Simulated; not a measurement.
# NaCNO: one contact scaled, part 3 of 3

Aim: change the length of one contact in NaCNO (C2–N3) by moving its two atoms, all else held, and follow energy and force. Methods of the runs shown: PAW. Its runs: shortest bond scaled by 1 (PAW); shortest bond scaled by 0.95 (PAW); shortest bond scaled by 0.9 (PAW); shortest bond scaled by 0.85 (PAW); shortest bond scaled by 0.7 (PAW and PAW (source dft)).

DFT LDA; a Materials Project cell. The steps go on from the part before.

**6. Shortest bond scaled by 0.7, PAW**

Input file input.yaml:

```yaml
crystal:
  lattice:
    - [1.8362941924, 1.0601849463, 5.064873833]
    - [-1.8362941924, 1.0601849463, 5.064873833]
    - [0.0, -2.1203698926, 5.064873833]
  atoms:
    - { symbol: Na, position: [0.50524, 0.50524, 0.50524] }
    - { symbol: C, position: [-0.011005, -0.011005, -0.011005] }
    - { symbol: "N", position: [0.933989, 0.933989, 0.933989] }
    - { symbol: O, position: [0.081775, 0.081775, 0.081775] }
kpoints:
  mp_grid: { grid: [6, 6, 6] }
scf:
  occupations: { method: fermi_dirac, width: 0.03 }
hamiltonian:
  xc: lda
  pseudopotentials: { kind: paw }
output:
  forces: true
  stress: true
  eigenvalues: true
  efg: { contact_densities: true }
  populations: true
```

Started as:

```bash
$ dft run input.yaml --threads 1 --pin off --max-ram 3072MiB --backend cpu --events-out ev --progress --plain --runs-dir out
```

Standard output:

```text
basis.fft_grid_basis auto: the FFT boxes are laid along the combinations [[1, 0, -1], [0, 1, -1], [0, 0, 1]] of the cell's own vectors, 3.673, 3.673 and 5.491 Å long. The dense box has 25×25×40 points. Along the cell's own vectors, as sized, it would have 40×40×40, 2.56 times as many. Of the 6 symmetry operations that the crystal satisfies within crystal.symmetry.tolerance (time reversal apart; of a slab, those that keep its plane) the dense box along the cell's own vectors carries 6, and the one as laid loses 4 of those. basis.fft_grid_basis: typed keeps the cell's own vectors: state it where this run's energies or levels are differenced outside the engine with another run's, or held beside a run that keeps those vectors.
Engine: dft
Pseudopotentials: kind: paw
Pseudopotential: Na, paw, valence charge 9, recommended cutoff 420 eV (normal)
Pseudopotential: C, paw, valence charge 4, recommended cutoff 420 eV (normal)
Pseudopotential: N, paw, valence charge 5, recommended cutoff 420 eV (normal)
Pseudopotential: O, paw, valence charge 6, recommended cutoff 420 eV (normal)
Functional definition: SPW92
  exchange = slater_x
  correlation = pw_c
Crystal: 4 atoms, lattice volume = 59.162 Å³
Basis set: ecut = 420 eV, 1163 PW (Γ), FFT grids on a1−a3, a2−a3, a3
Bands: 16, of which v1, the nominal top of the filled ones, is band 12 counted from 1 (11 counted from 0)
Symmetry: 6 space group operations
Space group: R3m (ITA 160), of the structure as read, at distance tolerance 3.9e-5 Å
k-points: 32 of 216 (time reversal used)
Non-local potential: Na, projectors of the file, l = 0: 3, l = 1: 2, l = 2: 1
Non-local potential: C, projectors of the file, l = 0: 2, l = 1: 2, l = 2: 1
Non-local potential: N, projectors of the file, l = 0: 2, l = 1: 2, l = 2: 1
Non-local potential: O, projectors of the file, l = 0: 2, l = 1: 2, l = 2: 1
PAW form: soft (Blöchl's): semilocal exchange-correlation on the pseudo side does not see the compensation charge
PAW frozen core: Na, regenerated for the run's functional, and the local potential with it (the file was generated under x = pbe(κ = 0.804, μ = 0.2195149727645171), c = pbe(β = 0.06672455060314922))
PAW frozen core: C, regenerated for the run's functional, and the local potential with it (the file was generated under x = pbe(κ = 0.804, μ = 0.2195149727645171), c = pbe(β = 0.06672455060314922))
PAW frozen core: N, regenerated for the run's functional, and the local potential with it (the file was generated under x = pbe(κ = 0.804, μ = 0.2195149727645171), c = pbe(β = 0.06672455060314922))
PAW frozen core: O, regenerated for the run's functional, and the local potential with it (the file was generated under x = pbe(κ = 0.804, μ = 0.2195149727645171), c = pbe(β = 0.06672455060314922))
PAW one-centre angular grid: Na, 110 points (default); XC on 64 Gauss nodes
PAW one-centre angular grid: C, 110 points (default); XC on 64 Gauss nodes
PAW one-centre angular grid: N, 110 points (default); XC on 64 Gauss nodes
PAW one-centre angular grid: O, 110 points (default); XC on 64 Gauss nodes
Initial density: superposition of atomic densities (neutral atoms: chi_scale 0, normalization atom), corrected by the library's trained network
Initial wavefunctions: pseudopotential atomic-orbital guess
Functional: x = slater, c = lda
SCF iter   1: F=—  HF=-2625.724751 eV  |F-HF|=—  |Δ(HF+E_count)|=         —  Δρ=2.83e-2  dr2=2.51e-1  ethr=1.77e-3  ⟨swp⟩=6.0  Hψ=2552  notcnv=0
preconditioner: auto → none  [insulator: Δε(μ)=4.031 eV  Ē_g=19.546 eV  σ=0.030 eV  W_gap=1.00  n_scr=14 (ndim 8)  ℏωp=22.6 eV  f_vac=0.186  D(μ)=0.00/eV (n_scr^D=0)  ε∞_Penn≈2.3]
SCF iter   2: F=—  HF=-2625.649644 eV  |F-HF|=—  |Δ(HF+E_count)|=   7.51e-2  Δρ=1.12e-2  dr2=5.51e-2  ethr=1.05e-3  ⟨swp⟩=2.1  Hψ=1156  notcnv=0
SCF iter   3: F=—  HF=-2625.639516 eV  |F-HF|=—  |Δ(HF+E_count)|=   1.01e-2  Δρ=6.90e-3  dr2=1.97e-2  ethr=2.30e-4  ⟨swp⟩=2.0  Hψ=864  notcnv=0
SCF iter   4: F=—  HF=-2625.635071 eV  |F-HF|=—  |Δ(HF+E_count)|=   4.44e-3  Δρ=1.35e-3  dr2=4.21e-4  ethr=8.21e-5  ⟨swp⟩=2.1  Hψ=1002  notcnv=0
SCF iter   5: F=—  HF=-2625.635132 eV  |F-HF|=—  |Δ(HF+E_count)|=   6.10e-5  Δρ=3.36e-4  dr2=2.94e-5  ethr=1.75e-6  ⟨swp⟩=2.0  Hψ=768  notcnv=0
SCF iter   6: F=—  HF=-2625.635140 eV  |F-HF|=—  |Δ(HF+E_count)|=   8.20e-6  Δρ=1.22e-4  dr2=5.21e-6  ethr=1.22e-7  ⟨swp⟩=2.0  Hψ=753  notcnv=0
SCF iter   7: F=—  HF=-2625.635140 eV  |F-HF|=—  |Δ(HF+E_count)|=   2.71e-7  Δρ=2.21e-5  dr2=1.57e-7  ethr=2.17e-8  ⟨swp⟩=2.0  Hψ=710  notcnv=0
SCF iter   8: F=-2625.635140 eV  HF=-2625.635140 eV  |F-HF|=3.73e-9  |Δ(HF+E_count)|=   5.54e-8  Δρ=6.11e-6  dr2=8.78e-9  ethr=4.17e-10  ⟨swp⟩=4.6  Hψ=1932  notcnv=0
SCF 1 converged in 8 iterations: F = -2625.635140 eV  dr2 = 8.78e-9
SCF converged after 8 iterations
Free energy (F): -2625.635140 eV
Harris-Foulkes:  -2625.635140 eV  (|F-HF|=3.73e-9)
Internal energy: -2625.635140 eV  (E = F + TS)
E sigma→0 (E₀):  -2625.635140 eV
Fermi energy:    2.716380 eV
--- Per-component energies (eV) ---
  E_band       = -326.849775
  E_kinetic    = 533.553716
  E_local      = -2378.455369  (includes V_loc(G=0)·N_el)
  E_nonlocal   = 266.131061
  E_hartree    = 821.753060
  E_xc         = -216.470351
  E_vxc        = -276.197239  (∫ρ·V_xc dr)
  E_paw        = -610.791396  (= ΣΔE_a)
  E_vpaw       = -115.390253  (= ΣTr[D̂ρ^β])
  E_aug_tail   = 0.002541  (compensation charges beyond the density's cutoff)
  E_ewald      = -1041.739092
  E_core_change = 0.380688  (= ΣΔE_core)
  E_smearing   = -0.000000  (= −TS)
  E_closure    = -0.000000  (closes the sum)
  Σ components = -2625.635140   (vs F -2625.635140, Δ=0.00e0)
--- Forces (eV/Å), atoms counted from 1 ---
  atom   1  Na     0.00000000     0.00000000    -0.92245380
  atom   2  C      0.00000000    -0.00000000   118.53428604
  atom   3  N      0.00000000     0.00000000  -112.48219761
  atom   4  O      0.00000000     0.00000000    -5.12944770
  max |Σ_I F_I| component: 1.87e-4 eV/Å
--- Stress (GPa, compression-positive) ---
       -3.771119       0.000000       0.000000
        0.000000      -3.771119      -0.000000
        0.000000      -0.000000     229.090617
  P = ⅓ Tr σ = 73.8495 GPa (738.495 kbar)
--- PAW observables at the nuclei: V_zz in 10²¹ V/m², potentials from the cell's mean, atoms counted from 1 ---
  atom   1  Na V_zz =    +0.288030   η = 0.0000   by run symmetry: allowed
            electrostatic potential = -973.661826 V   contact ρ = 5836.234317 e/Å³
  atom   2  C  V_zz =    +0.122887   η = 0.0000   by run symmetry: allowed
            electrostatic potential = -410.659222 V   contact ρ = 857.904870 e/Å³
  atom   3  N  V_zz =    -9.321660   η = 0.0000   by run symmetry: allowed
            electrostatic potential = -510.928268 V   contact ρ = 1394.716566 e/Å³
  atom   4  O  V_zz =   +21.604898   η = 0.0000   by run symmetry: allowed
            electrostatic potential = -616.171751 V   contact ρ = 2125.662902 e/Å³
--- Band table (eV; the first three rows and the last of 32) ---
  k-point 0: bands = ["-48.0823", "-20.6225", "-20.5662", "-20.5662", "-18.9339", "-16.2653", "-5.5564", "-5.5564", "-4.7038", "-2.8247", "0.5579", "0.5579", "4.7357", "9.6336", "10.4995", "11.6419"]
  k-point 1: bands = ["-48.0818", "-20.6179", "-20.5803", "-20.5685", "-18.9072", "-16.2499", "-5.7582", "-5.5928", "-4.6112", "-2.7498", "0.3331", "0.5124", "5.2394", "9.5258", "10.1882", "11.5269"]
  k-point 2: bands = ["-48.0808", "-20.6138", "-20.6026", "-20.5730", "-18.8542", "-16.2182", "-6.1176", "-5.6663", "-4.4283", "-2.6361", "-0.0431", "0.4229", "6.3704", "8.7005", "10.3134", "10.9586"]
  k-point 31: bands = ["-48.0823", "-20.6322", "-20.5662", "-20.5662", "-18.9050", "-16.2966", "-5.5711", "-5.5711", "-4.4871", "-3.0791", "0.6360", "0.6360", "5.1532", "7.9284", "11.1918", "11.1918"]
--- Löwdin populations: 4 sites ---
  site symbol       q [e]
     0     Na      8.2578
     1      C      3.5405
     2      N      5.2681
     3      O      6.6698
  spilling = 0.010991 (of n_electrons = 24.000000)
```

Run time: 2.7 s. Hardware: 1 thread of Intel Xeon 6975P-C (Granite Rapids), shared host; peak memory 0.42 GiB.

In short: pressure 73.85 GPa; gap on the k mesh 4.10 eV; largest force 118.534 eV/Å; Vzz Na1 0.29 (η = 0.00), C2 0.12 (η = 0.00), N3 -9.32 (η = 0.00), O4 21.60 (η = 0.00) (10²¹ V/m²).

**7. Shortest bond scaled by 0.7, PAW (source dft)**

Changes to input.yaml since step 6:

```diff
@@ -16,3 +16,3 @@
   xc: lda
-  pseudopotentials: { kind: paw }
+  pseudopotentials: { kind: paw, source: dft }
 output:
@@ -21,3 +21,5 @@
   eigenvalues: true
-  efg: { contact_densities: true }
-  populations: true
+  write_density: true
+  write_potential: true
+  elf: true
+  volumetric_format: npy
```

Started as:

```bash
$ dft run input.yaml --threads 1 --pin off --max-ram 3072MiB --backend cpu --events-out ev --progress --plain --runs-dir out
```

Standard output:

```text
basis.fft_grid_basis auto: the FFT boxes are laid along the combinations [[1, -1, 0], [0, 1, 0], [0, -1, 1]] of the cell's own vectors, 3.673, 5.491 and 3.673 Å long. The dense box has 45×64×45 points. Along the cell's own vectors, as sized, it would have 64×64×64, 2.02 times as many. Of the 6 symmetry operations that the crystal satisfies within crystal.symmetry.tolerance (time reversal apart; of a slab, those that keep its plane) the dense box along the cell's own vectors carries 6, and the one as laid loses 4 of those. basis.fft_grid_basis: typed keeps the cell's own vectors: state it where this run's energies or levels are differenced outside the engine with another run's, or held beside a run that keeps those vectors. Those combinations have planes normal to reciprocal vector 3, as the cell's own vectors have. Each planar average written beside output.write_density, output.write_potential has a row for each plane of the box: 45. The volumetric files lie along those combinations, not along the cell's own vectors: a cube or XSF file states them, and fields.json those of NumPy files.
Engine: dft
Pseudopotentials: kind: paw
Pseudopotential: Na, paw, valence charge 9, recommended cutoff 700 eV (normal)
Pseudopotential: C, paw, valence charge 4, recommended cutoff 820 eV (normal)
Pseudopotential: N, paw, valence charge 5, recommended cutoff 870 eV (normal)
Pseudopotential: O, paw, valence charge 6, recommended cutoff 930 eV (normal)
Functional definition: SPW92
  exchange = slater_x
  correlation = pw_c
Crystal: 4 atoms, lattice volume = 59.162 Å³
Basis set: ecut = 930 eV, 3799 PW (Γ), FFT grids on a1−a2, a2, −a2+a3
Bands: 16, of which v1, the nominal top of the filled ones, is band 12 counted from 1 (11 counted from 0)
Symmetry: 6 space group operations
Space group: R3m (ITA 160), of the structure as read, at distance tolerance 3.9e-5 Å
k-points: 32 of 216 (time reversal used)
Non-local potential: Na, projectors of the file, l = 0: 2, l = 1: 2, l = 2: 2, l = 3: 1
Non-local potential: C, projectors of the file, l = 0: 2, l = 1: 2
Non-local potential: N, projectors of the file, l = 0: 2, l = 1: 2, l = 2: 1, l = 3: 1
Non-local potential: O, projectors of the file, l = 0: 2, l = 1: 2, l = 2: 1
PAW form: soft (Blöchl's): semilocal exchange-correlation on the pseudo side does not see the compensation charge
PAW frozen core: Na, regenerated for the run's functional, and the local potential with it (the file was generated under x = pbe(κ = 0.804, μ = 0.2195149727645171), c = pbe(β = 0.06672455060314922))
PAW frozen core: C, regenerated for the run's functional, and the local potential with it (the file was generated under x = pbe(κ = 0.804, μ = 0.2195149727645171), c = pbe(β = 0.06672455060314922))
PAW frozen core: N, regenerated for the run's functional, and the local potential with it (the file was generated under x = pbe(κ = 0.804, μ = 0.2195149727645171), c = pbe(β = 0.06672455060314922))
PAW frozen core: O, regenerated for the run's functional, and the local potential with it (the file was generated under x = pbe(κ = 0.804, μ = 0.2195149727645171), c = pbe(β = 0.06672455060314922))
PAW one-centre angular grid: Na, 194 points (default); XC on 64 Gauss nodes
PAW one-centre angular grid: C, 110 points (default); XC on 64 Gauss nodes
PAW one-centre angular grid: N, 194 points (default); XC on 64 Gauss nodes
PAW one-centre angular grid: O, 110 points (default); XC on 64 Gauss nodes
Initial density: superposition of atomic densities (chi_scale 0.1, normalization cell, long waves kept (reshape's long-wave potential 0.08 eV rms))
Initial wavefunctions: pseudopotential atomic-orbital guess
Functional: x = slater, c = lda
SCF iter   1: F=—  HF=-2634.172120 eV  |F-HF|=—  |Δ(HF+E_count)|=         —  Δρ=2.37e-1  dr2=2.09e1  ethr=3.10e-3  ⟨swp⟩=5.0  Hψ=2962  notcnv=0
preconditioner: auto → none  [insulator: Δε(μ)=3.567 eV  Ē_g=14.767 eV  σ=0.030 eV  W_gap=1.00  n_scr=14 (ndim 8)  ℏωp=18.1 eV  f_vac=0.002  D(μ)=0.00/eV (n_scr^D=0)  ε∞_Penn≈2.5]
SCF iter   2: F=—  HF=-2626.390599 eV  |F-HF|=—  |Δ(HF+E_count)|=    7.78e0  Δρ=8.47e-2  dr2=3.11e0  ethr=3.10e-3  ⟨swp⟩=4.1  Hψ=1736  notcnv=0
SCF iter   3: F=—  HF=-2625.642681 eV  |F-HF|=—  |Δ(HF+E_count)|=   7.48e-1  Δρ=4.49e-2  dr2=8.02e-1  ethr=3.10e-3  ⟨swp⟩=3.4  Hψ=1296  notcnv=0
SCF iter   4: F=—  HF=-2625.454628 eV  |F-HF|=—  |Δ(HF+E_count)|=   1.88e-1  Δρ=1.65e-2  dr2=9.46e-2  ethr=3.10e-3  ⟨swp⟩=2.0  Hψ=938  notcnv=0
SCF iter   5: F=—  HF=-2625.433106 eV  |F-HF|=—  |Δ(HF+E_count)|=   2.15e-2  Δρ=5.46e-3  dr2=7.36e-3  ethr=3.94e-4  ⟨swp⟩=2.1  Hψ=1027  notcnv=0
SCF iter   6: F=—  HF=-2625.431962 eV  |F-HF|=—  |Δ(HF+E_count)|=   1.14e-3  Δρ=1.37e-3  dr2=3.89e-4  ethr=3.07e-5  ⟨swp⟩=2.1  Hψ=975  notcnv=0
SCF iter   7: F=—  HF=-2625.432033 eV  |F-HF|=—  |Δ(HF+E_count)|=   7.11e-5  Δρ=3.25e-4  dr2=2.34e-5  ethr=1.62e-6  ⟨swp⟩=2.7  Hψ=870  notcnv=0
SCF iter   8: F=—  HF=-2625.432138 eV  |F-HF|=—  |Δ(HF+E_count)|=   1.05e-4  Δρ=5.47e-5  dr2=5.53e-7  ethr=9.74e-8  ⟨swp⟩=2.8  Hψ=900  notcnv=0
SCF iter   9: F=-2625.432138 eV  HF=-2625.432138 eV  |F-HF|=2.82e-9  |Δ(HF+E_count)|=   2.72e-7  Δρ=1.17e-5  dr2=2.20e-8  ethr=4.17e-10  ⟨swp⟩=11.1  Hψ=4299  notcnv=0
SCF 1 converged in 9 iterations: F = -2625.432138 eV  dr2 = 2.20e-8
SCF converged after 9 iterations
Free energy (F): -2625.432138 eV
Harris-Foulkes:  -2625.432138 eV  (|F-HF|=2.82e-9)
Internal energy: -2625.432138 eV  (E = F + TS)
E sigma→0 (E₀):  -2625.432138 eV
Fermi energy:    2.618756 eV
--- Per-component energies (eV) ---
  E_band       = -328.954524
  E_kinetic    = 799.673438
  E_local      = -2698.189634  (includes V_loc(G=0)·N_el)
  E_nonlocal   = 322.514489
  E_hartree    = 916.410657
  E_xc         = -285.509683
  E_vxc        = -365.241874  (∫ρ·V_xc dr)
  E_paw        = -638.973491  (= ΣΔE_a)
  E_vpaw       = -220.534166  (= ΣTr[D̂ρ^β])
  E_aug_tail   = 0.000157  (compensation charges beyond the density's cutoff)
  E_ewald      = -1041.739092
  E_core_change = 0.381021  (= ΣΔE_core)
  E_smearing   = -0.000000  (= −TS)
  E_closure    = -0.000000  (closes the sum)
  Σ components = -2625.432138   (vs F -2625.432138, Δ=0.00e0)
--- Forces (eV/Å), atoms counted from 1 ---
  atom   1  Na     0.00000000     0.00000000    -0.91115170
  atom   2  C      0.00000000    -0.00000000   120.94763354
  atom   3  N      0.00000000     0.00000000  -114.91548483
  atom   4  O     -0.00000000     0.00000000    -5.12130134
  max |Σ_I F_I| component: 3.04e-4 eV/Å
--- Stress (GPa, compression-positive) ---
       -3.768827       0.000000       0.000000
        0.000000      -3.768827      -0.000000
        0.000000      -0.000000     234.434700
  P = ⅓ Tr σ = 75.6323 GPa (756.323 kbar)
--- Band table (eV; the first three rows and the last of 32) ---
  k-point 0: bands = ["-48.2241", "-20.7614", "-20.7089", "-20.7089", "-18.6863", "-16.3894", "-5.5723", "-5.5723", "-4.7572", "-3.1217", "0.4375", "0.4375", "4.6622", "9.4931", "10.4037", "11.6843"]
  k-point 1: bands = ["-48.2237", "-20.7570", "-20.7224", "-20.7112", "-18.6579", "-16.3745", "-5.7781", "-5.6100", "-4.6750", "-3.0355", "0.2130", "0.3917", "5.1677", "9.4172", "10.0807", "11.5634"]
  k-point 2: bands = ["-48.2227", "-20.7534", "-20.7438", "-20.7157", "-18.6015", "-16.3438", "-6.1423", "-5.6842", "-4.5135", "-2.8972", "-0.1623", "0.3026", "6.2932", "8.6137", "10.2159", "10.8018"]
  k-point 31: bands = ["-48.2241", "-20.7691", "-20.7088", "-20.7088", "-18.6564", "-16.4218", "-5.5882", "-5.5882", "-4.6958", "-3.1607", "0.5154", "0.5154", "5.0393", "7.7187", "11.1101", "11.2168"]
```

Run time: 6.4 s. Hardware: 1 thread of Intel Xeon 6975P-C (Granite Rapids), shared host; peak memory 0.47 GiB.

Read from it: pressure 75.63 GPa; gap on the k mesh 4.15 eV; largest force 120.948 eV/Å.

The fields are shown in the conventional cell of this run's space group, carried over from its grid by interpolation.

Density in a lattice plane of the grid's cell (edges 3.67 and 15.19 Å, at 0.000 of the third edge), which holds Na and C and N and O.

Values in e/Å³, 12 rows by 6 columns:
```
 4.31  1.09  0.10  0.02  0.10  1.09
 0.04  0.03  0.04  0.07  0.01  0.03
 0.01  0.03  0.10  0.23  0.11  0.03
 0.01  0.02  0.07  0.14  0.07  0.02
 0.04  0.03  0.10  0.17  0.09  0.03
32.16  1.20  0.01  0.06  0.01  1.20
 0.02  0.03  0.11  0.22  0.10  0.03
 0.01  0.02  0.07  0.14  0.07  0.02
 0.01  0.02  0.09  0.18  0.10  0.02
 0.06  0.04  0.01  0.06  0.04  0.04
 6.94  1.74  0.10  0.04  0.10  1.72
 1.50  0.79  0.07  0.01  0.07  0.79
```
Columns run along the first of these edges and rows up along the second, over one cell in 6 and 12 even steps from the bottom left corner. Atoms in the plane (fractional): Na at (0.00, 0.51), C at (0.00, 0.99), N at (0.00, 0.93), O at (0.00, 0.08).

ELF in the same plane.

Values, 12 rows by 6 columns:
```
0.52 0.81 0.42 0.01 0.42 0.81
0.30 0.05 0.01 0.02 0.01 0.05
0.01 0.06 0.50 0.69 0.51 0.06
0.00 0.01 0.17 0.30 0.17 0.01
0.02 0.01 0.42 0.63 0.42 0.01
0.16 0.73 0.01 0.01 0.01 0.73
0.01 0.04 0.51 0.68 0.51 0.04
0.00 0.01 0.17 0.31 0.17 0.01
0.00 0.04 0.42 0.58 0.42 0.04
0.18 0.07 0.01 0.02 0.01 0.07
0.09 0.88 0.51 0.02 0.50 0.88
0.04 0.52 0.17 0.00 0.17 0.52
```
Columns run along the first of these edges and rows up along the second, over one cell in 6 and 12 even steps from the bottom left corner. Atoms in the plane (fractional): Na at (0.00, 0.51), C at (0.00, 0.99), N at (0.00, 0.93), O at (0.00, 0.08).

Both are smooth fields of the valence electrons: close to the nuclei they are not physical.

Outside the cores ELF peaks at 0.96 beside N, off the lines to its neighbours, 0.8 Å from N; 0.92 between the atoms, 0.5 Å from C; 0.90 beside O, off the lines to its neighbours, 0.6 Å from O.

**8. The series in one table**

Force along the bond: half the difference of the two atoms' forces, positive where it pushes them apart.

| method | length (Å) | F from the given length (eV/cell) | force along the bond (eV/Å) | pressure (GPa) | gap on the k mesh (eV) | largest force (eV/Å) |
| --- | --- | --- | --- | --- | --- | --- |
| PAW | 0.836 | 14.070 | 115.508 | 73.85 | 4.10 | 118.534 |
| PAW | 1.015 | 2.273 | 30.560 | 17.09 | 4.52 | 32.814 |
| PAW | 1.075 | 0.882 | 16.805 | 6.91 | 4.51 | 18.610 |
| PAW | 1.134 | 0.189 | 6.935 | -0.29 | 4.37 | 8.151 |
| PAW | 1.194 | 0.000 | -0.208 | -5.03 | 4.12 | 0.976 |
| PAW (source dft) | 0.836 | – | 117.932 | 75.63 | 4.15 | 120.948 |

**9. Summary of results**

What follows sums up all 3 parts.

| quantity | value |
| --- | --- |
| force along the bond, positive apart, at 0.836 Å (PAW) | 115.51 eV/Å |
| force along the bond, positive apart, at 0.836 Å (PAW (source dft)) | 117.93 eV/Å |
| length at zero force (straight line) | 1.19 Å |

**Reading.** At 0.84 Å the force along the bond is 115.51 eV/Å by PAW, and the energy stands 14.07 eV over the given length. A straight line between 1.13 and 1.19 Å puts zero force near 1.19 Å.
